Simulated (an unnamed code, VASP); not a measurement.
# CuAu in VASP and in the unnamed code

Contents of INCAR:

```
ALGO = Fast
EDIFF = 1E-6
EDIFFG = -0.005
ENCUT = 600
GGA = PE
IBRION = 2
ISIF = 3
ISMEAR = 0
LASPH = True
LCHARG = False
LREAL = False
LWAVE = False
NELM = 100
NSW = 100
PREC = Accurate
SIGMA = 0.1
```

Contents of KPOINTS:

```
k-points
0
Gamma
  16 16 12
```

POSCAR

```
CuAu
1.0
    2.8000000000      0.0000000000      0.0000000000
    0.0000000000      2.8000000000      0.0000000000
    0.0000000000      0.0000000000      3.6700000000
Cu Au
1 1
Direct
    0.5000000000      0.5000000000      0.5000000000
    0.0000000000      0.0000000000      0.0000000000
```

Input for the unnamed code:

```yaml
crystal:
  lattice:
    - [2.8, 0.0, 0.0]
    - [0.0, 2.8, 0.0]
    - [0.0, 0.0, 3.67]
  atoms:
    - { symbol: Cu, position: [0.5, 0.5, 0.5] }
    - { symbol: Au, position: [0.0, 0.0, 0.0] }
basis:
  ecutwfc: 420
kpoints:
  mp_grid: { grid: [16, 16, 12] }
hamiltonian:
  xc: pbe
scf:
  occupations: { method: gaussian, width: 0.1 }
output:
  forces: true
  stress: true
  eigenvalues: true
relax:
  adjacent_minimum: "off"
  f_tol: 0.005
  max_steps: 80
  cell: { stress_tol: 0.05 }
```

Alike in both runs: task relaxation of cell and atoms; functional PBE; k mesh 16 × 16 × 12; occupations gaussian, width 0.1 eV; no spin polarisation.

|  | VASP | unnamed code |
| --- | --- | --- |
| version | VASP 6.6.1 | unnamed code |
| potentials or method | VASP PAW PBE potentials, release 64 (Cu, Au) | scalar-relativistic, plane waves, PAW |
| plane-wave cutoff (eV) | 600 | 420 |
| valence electrons in the cell | 22 | 38 |

```tsv
	VASP	unnamed code	unnamed code less VASP
gap on the k mesh at the Fermi level, each at its own relaxed structure (eV)	none	none	-
relaxed volume (Å³/atom)	15.02	15.01	-0.013
relaxed cell length with the largest relative difference (Å)	3.648	3.640	-0.0074
energy change over the relaxation (meV/atom)	-14	-14	+0.1
```

A gap of «none» marks a metal or a gap that the smearing closes. The two sets of potentials don't hold the same shells in valence.

The runs have no spin-orbit coupling, so splittings on Au are missing. Zero-point motion and thermal expansion aren't in these numbers. PBE usually gives volumes a little too large and moduli too small.
